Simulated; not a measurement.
## What a change of settings does to a run on TaSe₂

The cell is the one relaxed in the Materials Project (mp-11324), not relaxed further here; entries there can be hypothetical.

First run: DFT, r2SCAN, all-electron PAW with datasets made for the crystal, scalar-relativistic.

Command: `dft run input.yaml --threads 1 --pin off --max-ram 4096MiB --backend cpu --events-out ev --progress --plain --runs-dir out` The run took 2.2 min on 1 thread of Intel(R) Xeon(R) Platinum 8259CL CPU @ 2.50GHz (Skylake/Cascade Lake), on a shared host.

```yaml
crystal:
  lattice:
    - [3.5098476785, 0.0, 0.0]
    - [-1.7549238393, 3.039617253, 0.0]
    - [0.0, 0.0, 6.59959885]
  atoms:
    - { symbol: Ta, position: [0.0, 0.0, 0.0] }
    - { symbol: Se, position: [0.6666666667, 0.3333333333, 0.75339273] }
    - { symbol: Se, position: [0.3333333333, 0.6666666667, 0.24660727] }
kpoints:
  mp_grid: { grid: [11, 11, 5] }
  band_path:
    path:
      - [0.0, 0.0, 0.0]
      - [0.5, 0.0, 0.0]
      - [0.3333333333, 0.3333333333, 0.0]
      - [0.0, 0.0, 0.0]
      - [0.0, 0.0, 0.5]
      - [0.5, 0.0, 0.5]
      - [0.3333333333, 0.3333333333, 0.5]
      - [0.0, 0.0, 0.5]
      - [0.5, 0.0, 0.5]
    npoints: 8
scf:
  occupations: { method: fermi_dirac, width: 0.05 }
hamiltonian:
  xc: r2scan
  pseudopotentials: { kind: all_electron, datasets: crystal }
output:
  forces: true
  stress: true
  eigenvalues: true
  efg: { contact_densities: true }
```

Result: converged; pressure -0.12 GPa; largest force 0.008 eV/Å; 12 SCF iterations.

Spin polarisation is left out, and whether a magnetic state lies lower isn't shown here.

No spin–orbit coupling, which matters for the heavy atoms here.

The input is then changed:

```diff
@@ -9,5 +9,5 @@
     - { symbol: Se, position: [0.3333333333, 0.6666666667, 0.24660727] }
 kpoints:
-  mp_grid: { grid: [11, 11, 5] }
+  mp_grid: { grid: [4, 4, 2] }
   band_path:
     path:
```

(1) What does the second run give?

## Answers

(1) It converged; energy at zero smearing -0.4 meV/atom from the first run; pressure 0.02 GPa; largest force 0.011 eV/Å; 12 SCF iterations.
